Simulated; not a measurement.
The system is Ta2O5.

```
CELL_PARAMETERS angstrom
3.67700 0.00000 0.00000
0.00000 3.89700 0.00000
0.00000 0.00000 6.21700
ATOMIC_POSITIONS crystal
Ta 0.00000 0.00000 0.00000
Ta 0.50000 0.00000 0.50000
O 0.00000 0.50000 0.00000
O 0.50000 0.00000 0.00000
O 0.50000 0.50000 0.50000
O 0.00000 0.00000 0.68100
O 0.00000 0.00000 0.31900
```

- Program: an electronic-structure code
- Task: relaxation of cell and atoms
- Functional: RPBE
- Dispersion: D3(BJ)
- Potentials or basis: built-in PAW
- Cutoff: 420 eV (not typed: the program's choice for these potentials)
- k mesh: 7 × 7 × 5
- Occupations: fermi-dirac, width 0.05 eV
- Spin: no spin polarisation

At the start: volume 12.73 Å³/atom.

Problem. How do energy, volume and symmetry change on relaxing?

Solution. It ends after 8 steps and the volume is 12.76 Å³/atom (+0.3 %); space group Pmmm (No. 47, to 0.05 Å).

The path:
| step | energy change (eV) | largest force (eV/Å) | volume (Å³) |
| --- | --- | --- | --- |
| 1 | 0.0000 | 0.8776 | 89.09 |
| 2 | -0.0643 | 0.0630 | 88.99 |
| 3 | -0.0659 | 0.0919 | 89.32 |
| 4 | -0.0662 | 0.0152 | 89.32 |
| 5 | -0.0662 | 0.0001 | 89.30 |
| 6 | -0.0679 | 0.0002 | 89.30 |
| 7 | -0.0678 | 0.0001 | 89.34 |
| 8 | -0.0679 | 0.0001 | 89.34 |

Final structure:
```
CELL_PARAMETERS angstrom
3.66382 0.00000 0.00000
0.00000 3.85448 0.00000
0.00000 0.00000 6.32610
ATOMIC_POSITIONS crystal
Ta 0.00000 0.00000 0.00000
Ta 0.50000 0.00000 0.50000
O 0.00000 0.50000 0.00000
O 0.50000 0.00000 0.00000
O 0.50000 0.50000 0.50000
O 0.00000 0.00000 0.67870
O 0.00000 0.00000 0.32130
```

Caveat: the plane-wave basis is chosen anew once the cell has moved, so the energies of steps on either side of that aren't comparable; the pressure holds a Pulay correction of +0.6 GPa for the finite cutoff; the PAW data sets come from PBE, with cores solved anew for the run's functional, which leaves a small shift of forces and pressure.

Run time: the RPBE+D3(BJ) cell relaxation behind this (7 atoms in its input) needed 29 s of wall time on 4 threads of Arm Neoverse V1, with a peak memory of 0.5 GiB. The command was `dft run input.yaml --threads 4 --pin off --max-ram 11264MiB --backend cpu --events-out ev --progress --plain --runs-dir out`. The host was shared, so the time is rough. The program was a development build.
